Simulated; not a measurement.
Crystal: PbClF (Matlockite).

```xyz
6
Lattice="4.1060 0.0000 0.0000 0.0000 4.1060 0.0000 0.0000 0.0000 7.2300" Properties=species:S:1:pos:R:3 pbc="T T T"
Pb    2.0530    0.0000    5.7840
Pb    0.0000    2.0530    1.4460
Cl    2.0530    0.0000    2.5305
Cl    0.0000    2.0530    4.6995
F     2.0530    2.0530    0.0000
F     0.0000    0.0000    0.0000
```

Program: an electronic-structure code. Alike in all runs: potentials or basis built-in PAW; no spin polarisation; cell as given.

**Question.** Order these runs on this cell by their band gap on the k mesh, lowest first.
A. level r2SCAN; k mesh 7 × 7 × 4; cutoff (eV) 500; smearing fermi-dirac 0.05 eV; points for each segment of the path 14
B. level PBE; k mesh 6 × 6 × 4; cutoff (eV) 420; smearing fixed
C. level LDA; k mesh 7 × 7 × 4; cutoff (eV) 420; smearing fermi-dirac 0.05 eV; points for each segment of the path 14

**Answer.** C (3.10 eV), B (3.37 eV), A (3.82 eV).

Caveats: spin-orbit coupling is left out, which as a rule narrows the gap of such compounds by several tenths of an eV.

A k mesh can miss the band edges, odd and even meshes differently.

Cost: 3 timed runs behind this (inputs of 6 atoms) took 40 s to 3.2 min of wall time each, on 2 threads of Intel Xeon at 2.5 GHz (Skylake/Cascade Lake). Of these: LDA band structure, 40 s; r2SCAN band structure, 70 s. Each time covers all that its run computed. The hosts were shared, so the times are rough. The program was a development build.
